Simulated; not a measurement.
**Forms of NbP2: one energy to predict**

These are results of DFT PBE, scalar-relativistic, plane waves, PAW, not measurements. All cells share a 420 eV cutoff and Γ-centred k meshes spaced at most about 0.3 Å⁻¹ (about 0.25 or finer for metals, 2π included). No spin polarisation.

These are static total energies at zero pressure. Rows are sorted by volume; energies count from the lowest form computed. Coordination counts P atoms around Nb (those within 1.25 times the shortest such distance or 1.15 times the sum of covalent radii). The table shows 5 of 6 forms computed.

```tsv
row	form	source	atoms	coordination	V (Å³/atom)	gap on mesh (eV)	ΔE (meV/atom)
1	P6/mmm	invented	3	Nb 12	14.9	0	806
2	C2/m	Materials Project	6	Nb 8	16.1	0	0
3	I4_1/amd	invented	6	Nb 8	16.1	0	445
4	fluorite type, Fm-3m	invented	3	Nb 8	18.3	0	?
5	P4_2/nnm	invented	6	Nb 4	20.2	0	755
```

The cell of row 4:

```cif
data_structure
_symmetry_space_group_name_H-M 'Fm-3m'
_symmetry_Int_Tables_number 225
_cell_length_a 6.0302
_cell_length_b 6.0302
_cell_length_c 6.0302
_cell_angle_alpha 90.000
_cell_angle_beta 90.000
_cell_angle_gamma 90.000
_cell_volume 219.28
loop_
_atom_site_label
_atom_site_type_symbol
_atom_site_symmetry_multiplicity
_atom_site_Wyckoff_symbol
_atom_site_fract_x
_atom_site_fract_y
_atom_site_fract_z
_atom_site_occupancy
Nb1 Nb 4 a 0.00000 0.00000 0.00000 1
P1 P 8 c 0.25000 0.75000 0.75000 1
```

Problem. How far above the lowest form does the open row lie?

Solution. 0.69 eV/atom, which puts it above row 3 and below row 5. Counting P atoms around Nb, row 4 and the lowest form (row 2) both have Nb 8. The lowest form (row 2) holds P–P pairs (shortest 2.22 Å); in row 4 the shortest P–P distance is 3.02 Å.

Materials Project cells can be hypothetical, and an observed structure of this formula, if there is one, may be missing.

Cells relaxed within their symmetry can be saddle points. Some structure types and database cells were kept out of the candidates from the start, so a known form may be missing.
